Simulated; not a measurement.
Emptying V$_{2}$H of H

Computed with DFT PBE, scalar-relativistic, plane waves, PAW.

Cutoff 420 eV; k points 14×14×8 on the computed 3-atom cell (Γ-centred); Gaussian smearing, width 0.10 eV; no spin polarisation for the host; each changed cell takes a mesh and smearing chosen by its own gap and starts from the host's moments or customary ones, or runs without spin. Cells and atoms are relaxed to the nearest stationary point that keeps the symmetry of their start (forces under 0.02 to 0.04 eV/Å, stress under 0.1 to 0.2 GPa); energies are at zero smearing, without zero-point or thermal terms.

Relaxed V$_{2}$H (gap on the mesh 0 eV):

```
V H
1.0
     2.21729   -1.47619   -0.03382
     2.21729    1.47619   -0.03382
    -0.49232    0.00000    4.42470
V H
2 1
Direct
  0.77027 0.77027 0.73215
  0.22973 0.22973 0.26785
  0.50000 0.50000 0.00000
```

Cases, by atom numbers of the cell above (or of that cell doubled along its shortest vector, each atom followed by its copy): (1) atom 3 removed; (2) atom 5 removed in the doubled cell.

**Question.** Give for each case the energy to move one H into half an H2 molecule and the change of the cell.

**Answer.**
```csv
case,formula,energy per H (eV),ΔV (%),principal strains (%),space group,gap (eV)
1,V,0.43,-7.0,+2.0 +1.5 -10.1,Im-3m,0
2,V4H,0.55,-2.9,+1.2 -0.2 -3.8,P-1,0
```

Step by step, from the lower of at most two arrangements at each filling: 1.00 → 0.50 costs 0.55 eV per H; 0.50 → 0.00 costs 0.31 eV per H. Where a step costs less than the one before it, this arrangement lies above the line between its neighbours; others weren't tried.

Emptied cells are the nearest stationary points that keep their symmetry and need not be the stable phases of those compositions.

Cost: 3 runs of about 5.6 core-minutes in all, on Arm Neoverse V1 (shared hosts).